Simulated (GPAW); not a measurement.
Runs of GPAW 26.7.0 on KNbO3. The structure is cubic, space group Pm-3m (No. 221). The conventional cell has a = 4.029 Å, b = 4.029 Å, c = 4.029 Å, α = 90.00°, β = 90.00°, γ = 90.00°. Nb (site symmetry m-3m) is surrounded by 6 O at 2.01 Å. K (site symmetry m-3m) has 12 O at 2.85 Å as nearest neighbours. Around O (site symmetry 4/mmm) lie 2 Nb at 2.01 Å. Measurements of this composition are mostly on another form, of space group No. 38.

```tsv
task	level	potentials or basis	spin	U	fixed moment (μB)	cell	k mesh	smearing	U projector left unscaled	maxiter	data set	random start of the orbitals	eigensolver	other keys	gap on the mesh (eV)	pressure (GPa)	moment (μB)
single point	M06-L+U	GPAW PAW data sets (gpaw-data 1.2.1), other valence, pw	off	Nb d U = 5 eV	-	as given	7 × 7 × 7	fermi-dirac 0.05 eV	no	150	Nb 5	-	-	-	(b)	14.9	-
single point	TASK+U	GPAW PAW data sets (gpaw-data 1.2.1), pw	collinear, ferromagnetic start	Nb d U = 3.5 eV	-	as given	6 × 6 × 6	fermi-dirac 0.05 eV	no	150	-	-	-	-	3.03	8.2	0.00
single point	PBEsol+U	PAW data sets generated in the run's folder for this functional, pw	collinear, ferromagnetic start	Nb d U = 6 eV	0.5	as given	7 × 7 × 7	fermi-dirac 0.05 eV	no	150	-	-	-	-	-	(a)	0.50
relaxation of cell and atoms	OLYP+U	PAW data sets generated in the run's folder for this functional, pw	off	Nb d U = 6.2 eV	-	relaxed	5 × 5 × 5	fermi-dirac 0.1 eV	no	60	-	yes	davidson	several, not listed	2.71	0.1	-
band structure	r2SCAN	GPAW PAW data sets (gpaw-data 1.2.1), pw	collinear, random start	-	-	as given	5 × 5 × 5	fermi-dirac 0.05 eV	-	150	-	-	-	-	2.00	-5.7	0.00
```

Alike in all rows: cutoff (eV) 800.

Question: Fill in the values left out.

Answer: (a) -1.4; (b) 2.66.

Caveats: the PAW data sets were made with another functional, which shifts forces and pressure a little (some runs); an odd mesh through Γ misses points on the zone boundary, where band edges often lie (some runs); the total moment is fixed, so each spin has its own Fermi level (some runs); the real-space grid changes only in steps as the cell moves (some runs); the mesh misses the band edges, which the band path finds closer together (some runs).

A k mesh can miss the band edges, and the runs leave out spin-orbit coupling on Nb.

The runs don't all hold the same shells in valence.

Runs at the PBE level aren't shown here.

Wall time of the runs with 5 atoms in the input: OLYP+U cell relaxation, 88 s; PBEsol+U single point, 1.9 min; M06-L+U single point, 5.5 min; TASK+U single point, 6.1 min; r2SCAN band structure, 10 min. They ran on one thread of Arm Neoverse V1. The times give a sense of scale, and aren't a controlled comparison. The hosts were shared with other jobs, which can slow a run.
